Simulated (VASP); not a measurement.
Runs of VASP 6.6.1 on HgS. Symmetry: F-43m, No. 216, cubic system. The conventional cell has a = 5.852 Å, b = 5.852 Å, c = 5.852 Å, α = 90.00°, β = 90.00°, γ = 90.00°. Hg (site symmetry -43m) has 4 S at 2.53 Å as nearest neighbours. S (site symmetry -43m) is surrounded by 4 Hg at 2.53 Å. Measurements of this composition are mostly on another form, of space group No. 152.

| task | level | cell | k mesh | cutoff (eV) | grid for exact exchange (PRECFOCK) | screening parameter | mesh quality | gap on the mesh (eV) | pressure (GPa) | relaxed volume (Å³/atom) |
| --- | --- | --- | --- | --- | --- | --- | --- | --- | --- | --- |
| relaxation of cell and atoms | HSE06 | relaxed | 4 × 4 × 4 | 600 | Fast | 0.2 1/A | coarse | 0.40 | 0.0 | 26.16 |
| band structure | revTPSS | as given | 8 × 8 × 8 | 520 | - | - | not flagged | - | (b) | - |
| relaxation of cell and atoms | rev-vdW-DF2 | relaxed | 8 × 8 × 8 | 600 | - | - | not flagged | none | 0.0 | (a) |
| relaxation of cell and atoms | BEEF-vdW | relaxed | 8 × 8 × 8 | 600 | - | - | not flagged | none | 0.0 | 27.84 |
| relaxation of cell and atoms | PBEsol+D3(BJ) | relaxed | 8 × 8 × 8 | 600 | - | - | not flagged | none | 0.0 | 24.80 |

Alike in all rows: potentials or basis VASP PAW PBE potentials, release 64 (Hg, S); no spin polarisation; smearing fermi-dirac 0.05 eV.

Problem. Estimate the missing entries.

Solution. (a) 26.41; (b) 3.6.

Caveats: some runs use coarse meshes; the PAW data sets were made with another functional, which shifts forces and pressure a little; spin-orbit coupling is left out, which moves the levels of the heavy elements (some runs); the volume moved by +11 % from the deposited cell, more than functionals usually miss (some runs); pairwise dispersion overbinds metals, which lowers pressure and volume (some runs).

A k mesh can miss the band edges, and the runs leave out spin-orbit coupling on Hg.

A gap of «none» marks a metal or a gap under the smearing width.

Runs at the PBE level aren't shown here.

Wall times with 2 atoms in the input: PBEsol+D3(BJ) cell relaxation, 30 s; revTPSS band structure, 1.8 min; BEEF-vdW cell relaxation, 3.1 min; rev-vdW-DF2 cell relaxation, 3.4 min; HSE06 cell relaxation, 4.6 min. They ran on one MPI rank of various AMD EPYC and Intel Xeon processors. Launch command: `mpirun -np 1 vasp_std > vasp.out`. This isn't a like-for-like benchmark. The hosts were shared with other jobs, which can slow a run.
